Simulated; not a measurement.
**Mg2Si: equation of state**

An exercise on one series of results from a longer session: the logs are not shown, and one member is left open.

Program: an electronic-structure code. Level of theory: DFT PBE, scalar-relativistic. These are calculated values, not measurements.

### The system as given

It takes space group Fm-3m (No. 225, cubic). The conventional cell has a = 6.390 Å, b = 6.390 Å, c = 6.390 Å, α = 90.00°, β = 90.00°, γ = 90.00°. Mg (site symmetry -43m) has 4 Si at 2.77 Å as nearest neighbours. Around Si (site symmetry m-3m) lie 8 Mg at 2.77 Å.

Structure file:

```
CELL_PARAMETERS angstrom
0.00000 3.19500 3.19500
3.19500 0.00000 3.19500
3.19500 3.19500 0.00000
ATOMIC_POSITIONS crystal
Mg 0.25000 0.25000 0.25000
Mg 0.75000 0.75000 0.75000
Si 0.00000 0.00000 0.00000
```

Atoms are numbered in the order of the input: Mg1, Mg2, Si3.

The first run:

input.yaml reads:

```yaml
crystal:
  lattice:
    - [0.0, 3.151819031, 3.151819031]
    - [3.151819031, 0.0, 3.151819031]
    - [3.151819031, 3.151819031, 0.0]
  atoms:
    - { symbol: Mg, position: [0.25, 0.25, 0.25] }
    - { symbol: Mg, position: [0.75, 0.75, 0.75] }
    - { symbol: Si, position: [0.0, 0.0, 0.0] }
kpoints:
  mp_grid: { grid: [9, 9, 9] }
  band_path:
    path:
      - [0.0, 0.0, 0.0]
      - [0.5, 0.0, 0.5]
      - [0.625, 0.25, 0.625]
      - [0.375, 0.375, 0.75]
      - [0.0, 0.0, 0.0]
      - [0.5, 0.5, 0.5]
      - [0.5, 0.25, 0.75]
      - [0.5, 0.0, 0.5]
    npoints: 5
scf:
  occupations: { method: fermi_dirac, width: 0.05 }
hamiltonian:
  xc: pbe
  pseudopotentials: { kind: all_electron, lapw: { basis_error: 0.0005 } }
output:
  forces: true
  stress: true
  eigenvalues: true
```

Command:

```sh
dft run input.yaml --threads 1 --pin off --max-ram 4096MiB --backend cpu --events-out ev --progress --plain --runs-dir out
```

Among the steps run: Volume × 0.96, LAPW; Volume × 0.96, PAW; Volume × 0.96, crystal datasets; Volume × 0.99, LAPW; Volume × 0.99, PAW; Volume × 0.99, crystal datasets; Volume × 1.02, LAPW; Volume × 1.02, PAW; Volume × 1.02, crystal datasets; Volume × 1.06, LAPW; Volume × 1.06, PAW; Volume × 1.06, crystal datasets.

One of the session's tables, all rows but one given; the rest of the session is left out.

| method | volume (Å³/atom) | gap on the k mesh (eV) |
| --- | --- | --- |
| LAPW | 20.873 | 0.27 |
| LAPW | 21.526 | 0.30 |
| LAPW | 22.178 | 0.33 |
| LAPW | 23.048 | 0.34 |
| PAW | 20.873 | 0.26 |
| PAW | 21.526 | 0.30 |
| PAW | 22.178 | 0.33 |
| PAW | 23.048 | ? |
| crystal datasets | 20.873 | 0.27 |
| crystal datasets | 21.526 | 0.30 |
| crystal datasets | 22.178 | 0.33 |
| crystal datasets | 23.048 | 0.34 |

Q: Estimate the row for PAW, 23.048 from the others.

As computed: gap on the k mesh (eV): 0.35. In the column «gap on the k mesh (eV)» it is the highest.

To keep in mind: Warnings in the runs' records: crystal datasets made.

Cost: 12 timed runs behind this (inputs of 3 atoms) took 1.5 to 4.2 s of wall time each (median 1.9 s), on one thread of Intel Xeon 6975P-C (Granite Rapids). The hosts were shared, so the times are rough. The program was a development build.
